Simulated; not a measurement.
Runs of the program on EuCd2P2. The structure is trigonal, space group P-3m1 (No. 164). Conventional cell: a = 4.340 Å, b = 4.340 Å, c = 7.133 Å, α = 90.00°, β = 90.00°, γ = 120.00°. Around Eu (site symmetry -3m) lie 6 P at 3.06 Å. Around Cd (site symmetry 3m) lie 4 P at 2.64 to 2.79 Å. Around P (site symmetry 3m) lie 4 Cd at 2.64 to 2.79 Å. The cell is a database's computed one.

```tsv
task	level	spin	k mesh	cutoff (eV)	smearing	points for each segment of the path	gap on the mesh (eV)	pressure (GPa)	moment (μB)	largest force (eV/Å)
single point	PBE	collinear, ferromagnetic start	7 × 7 × 4	420	gaussian 0.013 eV	-	none	0.5	6.98	0.16
band structure	r2SCAN	non-collinear, ferromagnetic start, SOC	5 × 5 × 3	500	fermi-dirac 0.05 eV	14	none	-0.3	6.97	0.01
band structure	r2SCAN	collinear, ferromagnetic start	7 × 7 × 4	500	fermi-dirac 0.05 eV	14	(a)	-0.3	7.00	0.01
single point	PBE	collinear, ferromagnetic start	7 × 7 × 4	420	gaussian 0.014 eV	-	none	0.5	6.98	0.16
```

Alike in all rows: potentials or basis built-in PAW; cell as given.

**Question.** Estimate the missing entries.

**Answer.** (a) 0.05.

Caveats: a cell with one magnetic atom can't hold antiferromagnetic order, which such compounds often take; without U or exact exchange the f levels are misplaced, which can close gaps and shift moments and volumes; spin-orbit coupling is left out, which moves the levels of the heavy elements (some runs); the magnetic or orbital state may not be the lowest (some runs); the PAW data sets come from PBE, with cores solved anew for the run's functional, which leaves a small shift of forces and pressure (some runs).

A k mesh can miss the band edges, and rows without SOC leave out spin-orbit coupling on Cd, Eu.

A gap of «none» marks a metal or a gap under the smearing width.

Wall time of the runs with 5 atoms in the input: PBE single point (2 runs), 14 s each; r2SCAN band structure, 94 s; r2SCAN band structure with spin-orbit coupling, 8.4 min. They ran on 2 threads of Arm Neoverse V2. Launch command: `dft run input.yaml --threads 2 --pin off --max-ram 5632MiB --backend cpu --events-out ev --progress --plain --runs-dir out`. The times give a sense of scale, and aren't a controlled comparison. The hosts were shared, and the program was a development build.
